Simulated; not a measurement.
## AgI: strain energy, fitted

AgI, F-43m, a = 6.628 Å. The compound has several low-lying forms, and this is one of them. The program: PBE, PAW, 420 eV, Γ-centred 6×6×4 mesh on 4 atoms, Gaussian smearing 0.02 eV; no spin polarisation. Series: biaxial strain in the a-b plane, c and atoms relaxed; x is the strain in per cent. The axes a, b, c are those of the computed cell (4.685, 4.685, 6.634 Å), along [1 1 0], [-1 1 0], [0 0 1] of the cell named above. y is the free energy over the unstrained cell, V0 = 36.400 Å³/atom.

| x (%) | y (meV/atom) |
| --- | --- |
| -6.0 | ? |
| -4.0 | 6.85 |
| -2.0 | 1.70 |
| 0.0 | 0.00 |
| 2.0 | 1.44 |
| 4.0 | 5.77 |
| 6.0 | 12.71 |

Q: Fit y = c2 x² + c3 x³ to the other rows, turn c2 into a modulus, and predict the missing energy.

A: Least squares on the rows shown. y = 0.39695 x² − 0.0075038 x³. In eV per unit strain² c2 is 3.970; M is the biaxial modulus (E = M V0 ε²): 3.970 × 160.2 / (36.400) = 17.5 GPa. At x = -6.0 the fit asked for gives 15.91 meV/atom. The run gave 15.78 meV/atom, so the fit is 0.13 meV/atom too high, within twice the rms miss on the fitted rows (0.07 meV/atom).

Cost: 14 of the runs behind this (inputs of 4 atoms) took 8.8 to 53 s of wall time each (median 30 s), on one thread (processor not recorded). Of these: PBE single point, 8.8 s; PBE cell relaxation (6 runs), 36 to 53 s each. This isn't a like-for-like benchmark. The program was a development build.
